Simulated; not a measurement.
## CaTiO₃: do energies and stresses tell the same story?

Level of theory: DFT PBE+U, scalar-relativistic, plane waves, PAW.

Cutoff 420 eV; k points 8×8×8 on the computed 5-atom cell (Γ-centred); Gaussian smearing, width 0.02 eV; U_eff Ti 4.00 eV on the d shells (Löwdin-orthogonalised atomic orbitals); no spin polarisation.

Relaxed cell: Pm-3m, a = 3.894 Å, b = 3.894 Å, c = 3.894 Å, α = 90.00°, β = 90.00°, γ = 90.00°, 5 atoms in the primitive cell. Whether it is the stable form of this composition wasn't checked.

Energies at zero smearing and pressures from the stress tensor, at volumes with shape and atoms relaxed:
```csv
V (Å³/atom),E − E(first) (meV/atom),P (GPa)
10.388,0.00,29.14
10.743,-54.05,20.03
11.097,-89.49,12.27
11.451,-109.19,5.66
11.805,-115.31,0.02
12.159,-109.86,-4.81
12.513,-94.52,-8.92
12.985,-61.28,-13.49
```

**Question.** Check P = −dE/dV between neighbouring volumes, and get the bulk modulus from the pressures alone.

**Answer.** With 1 eV/Å³ = 160.2 GPa:
```tsv
middle V (Å³/atom)	−ΔE/ΔV (GPa)	mean P (GPa)
10.565	24.450	24.584
10.920	16.036	16.152
11.274	8.912	8.967
11.628	2.770	2.838
11.982	-2.465	-2.395
12.336	-6.943	-6.864
12.749	-11.276	-11.205
```

The two differ by 0.13 GPa at most. The mean of two end pressures misses the average over a step by about ΔV² P″/12, up to 0.12 GPa here; with that taken off 0.03 GPa remains, from the finite cutoff, the mesh or the relaxation's tolerance. Around V = 11.805 Å³/atom, the two neighbours give B = −V ΔP/ΔV = 11.805 × 10.47 / 0.708 = 174.4 GPa, against B0 = 173.6 GPa from the Birch–Murnaghan fit of the energies.

A ferromagnetic start lost its moments in a first run, so spin was left out; other magnetic orders weren't tried.

Symmetry holds off the tilts and polar distortions that many cubic perovskites undergo.

Cost: 9 runs of about 5.1 core-minutes in all, on Arm Neoverse V1 (shared hosts).